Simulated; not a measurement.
# ZrO2 (P2_1/c): relaxation of cell and atoms with r2SCAN+D4

Aim: the relaxation of cell and atoms of ZrO2 with r2SCAN+D4.

Program: an electronic-structure code. These are calculated values, not measurements. Logs are shortened: lines on timing, memory, paths and dates and some standing lists are left out, and cuts for length are marked.

## Step 1: The crystal as given

The structure is monoclinic, space group P2_1/c (No. 14). The conventional cell has a = 5.149 Å, b = 5.202 Å, c = 5.323 Å, α = 90.00°, β = 99.16°, γ = 90.00°. Around Zr (site symmetry 1) lie 7 O at 2.05 to 2.27 Å. O (site symmetry 1) is surrounded by 3 Zr at 2.05 to 2.16 Å. O (site symmetry 1) is surrounded by 4 Zr at 2.15 to 2.27 Å.

## Step 2: Relaxation of cell and atoms, r2SCAN+D4

Contents of input.yaml:

```yaml
crystal:
  lattice:
    - [5.1487, 0.0, 0.0]
    - [0.0, 5.2023, 0.0]
    - [-0.8477618041, 0.0, 5.2551587544]
  atoms:
    - { symbol: Zr, position: [0.2762, 0.4603, 0.709] }
    - { symbol: Zr, position: [0.7238, 0.9603, 0.791] }
    - { symbol: Zr, position: [0.7238, 0.5397, 0.291] }
    - { symbol: Zr, position: [0.2762, 0.0397, 0.209] }
    - { symbol: O, position: [0.0694, 0.1685, 0.8463] }
    - { symbol: O, position: [0.9306, 0.6685, 0.6537] }
    - { symbol: O, position: [0.9306, 0.8315, 0.1537] }
    - { symbol: O, position: [0.0694, 0.3315, 0.3463] }
    - { symbol: O, position: [0.449, 0.7441, 0.9792] }
    - { symbol: O, position: [0.551, 0.2441, 0.5208] }
    - { symbol: O, position: [0.551, 0.2559, 0.0208] }
    - { symbol: O, position: [0.449, 0.7559, 0.4792] }
hamiltonian:
  xc: r2scan
  pseudopotentials: { kind: paw }
  dispersion: d4
kpoints:
  mp_grid: { grid: [5, 5, 5] }
scf:
  occupations: { method: fermi_dirac, width: 0.05 }
output:
  forces: true
  stress: true
relax:
  f_tol: 0.01
  max_steps: 40
  cell: { stress_tol: 0.05 }
```

Potentials or basis: built-in PAW.

Command:

```sh
> dft run input.yaml --threads 2 --pin off --max-ram 5120MiB --backend cpu --events-out ev --progress --plain --runs-dir out
```

Standard output:

```text
Warning: RAYON_NUM_THREADS=2 ignored (pool sized by the plan → 2); use --threads N
Engine: dft, aarch64-unknown-linux-gnu
Pseudopotentials: kind: paw
Pseudopotential: Zr, paw, valence charge 12, recommended cutoff 500 eV (meta_gga), Zr.paw
Pseudopotential: O, paw, valence charge 6, recommended cutoff 500 eV (meta_gga), O.paw
Functional definition: r2SCAN
  parameter k0 = 0.174
  parameter k1 = 0.065
  parameter a1 = 4.9479
  exchange = r2scan_x(k0 = k0, k1 = k1, a1 = a1)
  correlation = r2scan_c
Crystal: 12 atoms, lattice volume = 140.760 Å³
Basis set: ecut = 500 eV, 3617 PW (Γ), exchange–correlation on 160×160×160 points (64 copies of the dense FFT grid, shifted against one another)
Bands: 60, of which v1, the nominal top of the filled ones, is band 48 counted from 1 (47 counted from 0)
Symmetry: 4 space group operations
Space group: P21/c (ITA 14), of the structure as read, at distance tolerance 5.2e-5 Å
k-points: 39 of 125
Non-local potential: Zr, projectors of the file, l = 0: 3, l = 1: 2, l = 2: 2, l = 3: 2
Non-local potential: O, projectors of the file, l = 0: 2, l = 1: 2, l = 2: 1
PAW form: soft (Blöchl's): semilocal exchange-correlation on the pseudo side does not see the compensation charge
PAW frozen core: Zr, regenerated for the run's functional (the file was generated under x = pbe(κ = 0.804, μ = 0.2195149727645171), c = pbe(β = 0.06672455060314922))
PAW frozen core: O, regenerated for the run's functional (the file was generated under x = pbe(κ = 0.804, μ = 0.2195149727645171), c = pbe(β = 0.06672455060314922))
PAW one-centre angular grid: Zr, 590 points (default); XC on 160 Gauss nodes
PAW one-centre angular grid: O, 302 points (default); XC on 160 Gauss nodes
Initial density: superposition of atomic densities (neutral atoms: chi_scale 0, normalization atom), corrected by the library's trained network
Initial wavefunctions: pseudopotential atomic-orbital guess
Functional: x = r2scan, c = r2scan; τ floored in thin density (d = 2e-4 eV/Å³)
SCF iter   1: F=—  HF=-21353.607978 eV  |F-HF|=—  |Δ(HF+E_count)|=         —  Δρ=1.41e-2  dr2=3.36e-1  dr2_τ=7.39e-1  ethr=1.77e-3  ⟨swp⟩=5.8  Hψ=8441  notcnv=0  defer=4
preconditioner: auto → Resta (q_TF=auto, 2.560 Å⁻¹)  ε∞=3.7  [insulator: Δε(μ)=4.499 eV  Ē_g=17.813 eV  σ=0.050 eV  W_gap=1.00  n_scr=34 (ndim 8)  ℏωp=29.4 eV  f_vac=0.028  D(μ)=0.00/eV (n_scr^D=0)  ε∞_Penn≈3.7]
SCF iter   2: F=—  HF=-21353.836464 eV  |F-HF|=—  |Δ(HF+E_count)|=   2.28e-1  Δρ=6.56e-3  dr2=2.61e-2  dr2_τ=1.29e-2  ethr=3.50e-4  ⟨swp⟩=2.1  Hψ=4150  notcnv=0  defer=238
SCF iter   3: F=—  HF=-21353.835788 eV  |F-HF|=—  |Δ(HF+E_count)|=   6.76e-4  Δρ=2.75e-3  dr2=5.56e-3  dr2_τ=7.50e-4  ethr=2.72e-5  ⟨swp⟩=2.5  Hψ=3992  notcnv=0  defer=121
automatic band count: iteration 3 solves 57 bands in place of 60: the levels show a gap, and the empty bands left out lie too high to hold charge; the band table lists the bands solved (type scf.n_extra_bands for more)
SCF iter   4: F=—  HF=-21353.835925 eV  |F-HF|=—  |Δ(HF+E_count)|=   1.37e-4  Δρ=5.13e-4  dr2=2.26e-4  dr2_τ=4.74e-5  ethr=5.80e-6  ⟨swp⟩=2.0  Hψ=3694  notcnv=0  defer=121
SCF iter   5: F=—  HF=-21353.835963 eV  |F-HF|=—  |Δ(HF+E_count)|=   3.79e-5  Δρ=2.15e-4  dr2=5.48e-5  dr2_τ=9.94e-6  ethr=2.36e-7  ⟨swp⟩=2.0  Hψ=3382  notcnv=0  defer=121
SCF iter   6: F=—  HF=-21353.835964 eV  |F-HF|=—  |Δ(HF+E_count)|=   3.98e-7  Δρ=5.04e-5  dr2=3.36e-6  dr2_τ=2.90e-7  ethr=5.71e-8  ⟨swp⟩=2.0  Hψ=3051  notcnv=0  defer=121
SCF iter   7: F=—  HF=-21353.835964 eV  |F-HF|=—  |Δ(HF+E_count)|=   7.32e-7  Δρ=2.64e-5  dr2=1.01e-6  dr2_τ=6.24e-8  ethr=3.50e-9  ⟨swp⟩=2.7  Hψ=3873  notcnv=0  defer=121
SCF iter   8: F=-21353.835964 eV  HF=-21353.835964 eV  |F-HF|=5.07e-9  |Δ(HF+E_count)|=   1.62e-7  Δρ=3.49e-6  dr2=1.51e-8  dr2_τ=1.49e-9  ethr=1.04e-10  ⟨swp⟩=3.0  Hψ=9114  notcnv=0
SCF 1 converged in 8 iterations: F = -21353.835964 eV  dr2 = 1.51e-8
relax step   1: F+E_penalty+E_count = -21353.83596426 eV  Δ(F+E_penalty+E_count) = +0.000e0 eV  max|allowed force component| = 1.093e-1 eV/Å  Δτ_max = 0.0000 Å  P = +0.101 GPa  Ω = 140.760 Å³  (8 SCF iters, dr2 threshold 1.00e-7 eV, accepted)
Crystal: 12 atoms, lattice volume = 140.814 Å³
Basis set: ecut = 500 eV, 3615 PW (Γ), exchange–correlation on 160×160×160 points (64 copies of the dense FFT grid, shifted against one another)
Initial density: handed on by an earlier stage of this run
Initial wavefunctions: those handed on with the density
iter 1 solved again at ethr=1.24e-6 eV; its pass at ethr=3.10e-3 eV (dr2=1.19e-3 eV) is discarded
SCF iter   1: F=—  HF=-21353.834728 eV  |F-HF|=—  |Δ(HF+E_count)|=         —  Δρ=1.28e-3  dr2=1.12e-3  dr2_τ=3.91e-2  ethr=1.24e-6  ⟨swp⟩=2.4  Hψ=10202  notcnv=0
automatic band count: iteration 1 solves 55 bands in place of 60: the levels show a gap, and the empty bands left out lie too high to hold charge; the band table lists the bands solved (type scf.n_extra_bands for more)
preconditioner: auto → Resta (q_TF=auto, 2.560 Å⁻¹)  ε∞=4.0  [insulator: Δε(μ)=4.191 eV  Ē_g=17.031 eV  σ=0.050 eV  W_gap=1.00  n_scr=34 (ndim 8)  ℏωp=29.4 eV  f_vac=0.028  D(μ)=0.00/eV (n_scr^D=0)  ε∞_Penn≈4.0]
SCF iter   2: F=—  HF=-21353.839559 eV  |F-HF|=—  |Δ(HF+E_count)|=   4.83e-3  Δρ=6.94e-4  dr2=3.48e-4  dr2_τ=4.59e-5  ethr=1.17e-6  ⟨swp⟩=2.0  Hψ=4017  notcnv=0
[... 51 lines left out ...]
SCF iter   5: F=—  HF=-21353.843193 eV  |F-HF|=—  |Δ(HF+E_count)|=   4.21e-7  Δρ=2.11e-5  dr2=3.11e-7  dr2_τ=4.13e-8  ethr=8.96e-10  ⟨swp⟩=2.0  Hψ=3036  notcnv=0
SCF iter   6: F=-21353.843194 eV  HF=-21353.843194 eV  |F-HF|=1.64e-9  |Δ(HF+E_count)|=   2.57e-7  Δρ=2.76e-6  dr2=7.37e-9  dr2_τ=9.20e-10  ethr=2.64e-11  ⟨swp⟩=3.0  Hψ=9290  notcnv=0
SCF 6 converged in 6 iterations: F = -21353.843194 eV  dr2 = 7.37e-9
relax step   6: F+E_penalty+E_count = -21353.84319375 eV  Δ(F+E_penalty+E_count) = -1.259e-4 eV  max|allowed force component| = 3.327e-3 eV/Å  Δτ_max = 0.0053 Å  P = +0.019 GPa  Ω = 140.671 Å³  energy of the carried Pulay correction = +6.856e-5 eV  (6 SCF iters, dr2 threshold 2.53e-8 eV, accepted)
Initial wavefunctions: pseudopotential atomic-orbital guess (no wavefunctions were taken with the density)
iter 1 solved again at ethr=4.44e-8 eV; its pass at ethr=3.10e-3 eV (dr2=4.26e-5 eV) is discarded
SCF iter   1: F=—  HF=-21353.843116 eV  |F-HF|=—  |Δ(HF+E_count)|=         —  Δρ=5.66e-5  dr2=1.20e-7  dr2_τ=2.98e-7  ethr=4.44e-8  ⟨swp⟩=3.9  Hψ=15308  notcnv=0
preconditioner: auto → Resta (q_TF=auto, 2.560 Å⁻¹)  ε∞=3.8  [insulator: Δε(μ)=4.191 eV  Ē_g=17.658 eV  σ=0.050 eV  W_gap=1.00  n_scr=34 (ndim 8)  ℏωp=29.4 eV  f_vac=0.027  D(μ)=0.00/eV (n_scr^D=0)  ε∞_Penn≈3.8]
SCF iter   2: F=—  HF=-21353.843126 eV  |F-HF|=—  |Δ(HF+E_count)|=   9.46e-6  Δρ=2.86e-5  dr2=3.18e-8  dr2_τ=5.73e-7  ethr=1.25e-10  ⟨swp⟩=2.5  Hψ=4240  notcnv=0
SCF iter   3: F=—  HF=-21353.843127 eV  |F-HF|=—  |Δ(HF+E_count)|=   1.57e-6  Δρ=2.41e-6  dr2=5.64e-9  dr2_τ=1.24e-9  ethr=3.31e-11  ⟨swp⟩=2.0  Hψ=3588  notcnv=0
SCF iter   4: F=—  HF=-21353.843127 eV  |F-HF|=—  |Δ(HF+E_count)|=  4.37e-10  Δρ=5.53e-7  dr2=2.24e-10  dr2_τ=4.40e-11  ethr=5.87e-12  ⟨swp⟩=2.0  Hψ=3548  notcnv=0
SCF iter   5: F=-21353.843127 eV  HF=-21353.843127 eV  |F-HF|=1.46e-11  |Δ(HF+E_count)|=  8.73e-11  Δρ=2.18e-7  dr2=5.17e-11  dr2_τ=7.81e-12  ethr=1.00e-12  ⟨swp⟩=5.0  Hψ=8380  notcnv=0
SCF 7 converged in 5 iterations: F = -21353.843127 eV  dr2 = 5.17e-11
relax step   7: F+E_penalty+E_count = -21353.84312747 eV  Δ(F+E_penalty+E_count) = +6.628e-5 eV  max|allowed force component| = 3.318e-3 eV/Å  Δτ_max = 0.0000 Å  P = +0.019 GPa  Ω = 140.671 Å³  stress off target by 2.95e-2 GPa  SCF on the basis re-selected at this cell (its energy is not comparable with the rows above)  (5 SCF iters)
basis re-selected at this cell: Δ(F+E_penalty+E_count) = +6.628e-5 eV, ΔP = +0.000 GPa vs the last step (what re-selecting the basis moved, of the pressure what is left beyond the Pulay correction that the steps carried, after the strain that the cell walked since its last selection, with what the two solves' SCF thresholds leave and, on support functions, any second-order correction that the steps lacked; it is no measure of the basis error at this ecutwfc). This SCF's stress stands 2.95e-2 GPa from its target on what of the cell is left free (relax.cell.stress_tol is 5.00e-2 GPa) and its largest allowed force component is 3.32e-3 eV/Å (relax.f_tol is 1.00e-2 eV/Å): within both
SCF converged after 5 iterations
Free energy (F): -21353.843127 eV
Harris-Foulkes:  -21353.843127 eV  (|F-HF|=1.46e-11)
Internal energy: -21353.843127 eV  (E = F + TS)
E sigma→0 (E₀):  -21353.843127 eV
Fermi energy:    12.273005 eV
--- Per-component energies (eV) ---
  E_band       = -441.941839
  E_kinetic    = 2756.993482
  E_local      = -5073.208329  (includes V_loc(G=0)·N_el)
  E_nonlocal   = 678.247371
  E_hartree    = 1704.224439
  E_xc         = -1221.633816
  E_vxc        = -1704.936093  (∫ρ·V_xc dr)
  E_paw        = -13158.504240  (= ΣΔE_a)
  E_vpaw       = -611.467024  (= ΣTr[D̂ρ^β])
  E_aug_tail   = 0.008196  (compensation charges beyond the density's cutoff)
  E_vtau       = 103.971476  (kinetic-family band-sum trace: ∫τ·v_τ [+ j·A + Jᵃ·Aᵃ] dr)
  E_ewald      = -7038.120252
  E_disp       = -0.935484  (pairwise vdW)
  E_core_change = -0.914494  (= ΣΔE_core)
  E_smearing   = -0.000000  (= −TS)
  E_closure    = -0.000000  (closes the sum)
  Σ components = -21353.843127   (vs F -21353.843127, Δ=0.00e0)
--- Forces (eV/Å), atoms counted from 1 ---
  atom   1  Zr     0.00261909     0.00127549     0.00331763
  atom   2  Zr    -0.00261909     0.00127549    -0.00331763
  atom   3  Zr    -0.00261909    -0.00127549    -0.00331763
  atom   4  Zr     0.00261909    -0.00127549     0.00331763
  atom   5  O     -0.00110554     0.00014461    -0.00149532
  atom   6  O      0.00110554     0.00014461     0.00149532
  atom   7  O      0.00110554    -0.00014461     0.00149532
  atom   8  O     -0.00110554    -0.00014461    -0.00149532
  atom   9  O     -0.00033960    -0.00115155     0.00066182
  atom  10  O      0.00033960    -0.00115155    -0.00066182
  atom  11  O      0.00033960     0.00115155    -0.00066182
  atom  12  O     -0.00033960     0.00115155     0.00066182
  max |Σ_I F_I| component: 8.67e-19 eV/Å
--- Stress (GPa, compression-positive) ---
        0.025164       0.000000       0.008030
        0.000000       0.016950       0.000000
        0.008033       0.000000       0.014489
  P = ⅓ Tr σ = 0.0189 GPa (0.189 kbar)
--- Relaxed structure (6 steps of the walk, 6 accepted, 1 SCFs on fresh bases) ---
  F+E_penalty+E_count = -21353.84312747 eV   max|allowed force component| = 3.318e-3 eV/Å   (the final SCF, on the basis selected at the relaxed cell)
  cell:  # Å, volume = 140.6714 Å³
    - [5.13941577211727, 2.478182860337131e-33, -0.006519573936139233]
    - [2.407721135264498e-33, 5.222676181679381, -3.852177296801907e-33]
    - [-0.8528874828666637, -4.299364378686247e-33, 5.241899404299704]
  atoms:
    - { symbol: Zr, position: [0.27632405066421173, 0.4582254275388195, 0.7097069560883292] }
    - { symbol: Zr, position: [0.7236759493357883, 0.9582254275388193, 0.7902930439116705] }
    - { symbol: Zr, position: [0.7236759493357884, 0.5417745724611804, 0.2902930439116706] }
    - { symbol: Zr, position: [0.2763240506642118, 0.04177457246118059, 0.2097069560883294] }
    - { symbol: O, position: [0.07074504900692806, 0.16351813006540014, 0.8415315779689788] }
    - { symbol: O, position: [0.9292549509930719, 0.6635181300654, 0.6584684220310211] }
    - { symbol: O, position: [0.929254950993072, 0.8364818699345997, 0.15846842203102132] }
    - { symbol: O, position: [0.07074504900692806, 0.3364818699345999, 0.3415315779689787] }
    - { symbol: O, position: [0.44901198746493476, 0.7423343079750094, 0.9787755755209941] }
    - { symbol: O, position: [0.5509880125350655, 0.2423343079750095, 0.521224424479006] }
    - { symbol: O, position: [0.5509880125350654, 0.2576656920249905, 0.02122442447900594] }
    - { symbol: O, position: [0.44901198746493476, 0.7576656920249905, 0.478775575520994] }
```

Wall time 2.4 min (2 threads of Arm Neoverse V1, shared host); peak memory 0.86 GiB.

What came out:

```yaml
Free_energy: -21353.8431 eV
Relaxed_volume: 11.72 Å³/atom
Relaxed_cell: a = 5.139 Å, b = 5.223 Å, c = 5.311 Å, α = 90.00°, β = 99.31°, γ = 90.00°
Space_group_after_relaxing_to_0.05_Å: P2_1/c (No. 14)
Energy_gained_by_relaxing: 0.6 meV/atom
Ionic_steps: 7
Pressure_after_relaxing: 0.0 GPa
Largest_force_after_relaxing: 0.004 eV/Å
Band_gap_on_the_k_mesh: 4.19 eV
```

Forces on the atoms (eV/Å):
```
Zr   0.003  0.001  0.003
Zr  -0.003  0.001 -0.003
Zr  -0.003 -0.001 -0.003
Zr   0.003 -0.001  0.003
O   -0.001  0.000 -0.001
O    0.001  0.000  0.001
O    0.001  0.000  0.001
O   -0.001  0.000 -0.001
O    0.000 -0.001  0.001
O    0.000 -0.001 -0.001
O    0.000  0.001 -0.001
O    0.000  0.001  0.001
```

Step by step:
```csv
step,energy change (eV),largest force (eV/Å),volume (Å³)
1,0.0000,0.1220,140.76
2,-0.0036,0.0938,140.81
3,-0.0059,0.0506,140.87
4,-0.0069,0.0140,140.76
5,-0.0071,0.0119,140.77
6,-0.0072,0.0044,140.67
7,-0.0072,0.0044,140.67
```

Final structure:
```
Zr O
1.0
     5.13942    0.00000   -0.00652
     0.00000    5.22268    0.00000
    -0.85289    0.00000    5.24190
Zr O
4 8
Cartesian
  0.8148 2.3932 3.7184
  3.0452 5.0045 4.1379
  3.4717 2.8295 1.5170
  1.2413 0.2182 1.0975
  -0.3541 0.8540 4.4108
  4.2142 3.4653 3.4456
  4.6407 4.3687 0.8246
  0.0723 1.7573 1.7898
  1.4729 3.8770 5.1277
  2.3872 1.2656 2.7286
  2.8137 1.3457 0.1077
  1.8993 3.9570 2.5068
```

Caveat: odd divisions of the mesh miss points on the zone boundary, where band edges often lie, so the gap on the mesh can be too wide; the plane-wave basis is chosen anew once the cell has moved, so the energies of steps on either side of that aren't comparable; the PAW data sets come from PBE, with cores solved anew for the run's functional, which leaves a small shift of forces and pressure. A k mesh can miss the band edges.
